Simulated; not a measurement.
The system is CaHg.

```
Hg Ca
1.0
     3.75465    0.00000    0.00000
     0.00000    3.75465    0.00000
     0.00000    0.00000    3.75465
Hg Ca
1 1
Direct
  0.50000 0.50000 0.50000
  0.00000 0.00000 0.00000
```

The cell comes from a database or a generator and needn't be the stable form of this composition.

```yaml
Program: an electronic-structure code
Task: relaxation of cell and atoms
Functional: BLYP
Potentials_or_basis: built-in PAW
Cutoff: "420 eV (not typed: the program's choice for these potentials)"
k_mesh: 7 × 7 × 7
Occupations: fermi-dirac, width 0.05 eV
Spin: no spin polarisation
```

At the start: volume 26.47 Å³/atom.

Task: How do energy, volume and symmetry change on relaxing?

Result: It ends after 4 steps and the volume is 28.77 Å³/atom (+8.7 %); space group Pm-3m (No. 221, to 0.05 Å).

Step by step:
| step | energy change (eV) | largest force (eV/Å) | volume (Å³) |
| --- | --- | --- | --- |
| 1 | 0.0000 | 0.0000 | 52.93 |
| 2 | -0.0443 | 0.0000 | 57.20 |
| 3 | -0.0446 | 0.0000 | 57.55 |
| 4 | -0.0452 | 0.0000 | 57.55 |

Final structure:
```yaml
crystal:
  lattice:
    - [3.86073, 0.00000, 0.00000]
    - [0.00000, 3.86073, 0.00000]
    - [0.00000, 0.00000, 3.86073]
  atoms:
    - { symbol: Hg, position: [0.50000, 0.50000, 0.50000] }
    - { symbol: Ca, position: [0.00000, 0.00000, 0.00000] }
```

Caveat: the plane-wave basis is chosen anew once the cell has moved, so the energies of steps on either side of that aren't comparable; the PAW data sets come from PBE, with cores solved anew for the run's functional, which leaves a small shift of forces and pressure.

Run time: the BLYP cell relaxation behind this (2 atoms in its input) needed 2.9 s of wall time on 2 threads of Arm Neoverse V2, with a peak memory of 0.31 GiB. Command: `dft run input.yaml --threads 2 --pin off --max-ram 5632MiB --backend cpu --events-out ev --progress --plain --runs-dir out`. The host was shared with other jobs. The program was a development build.
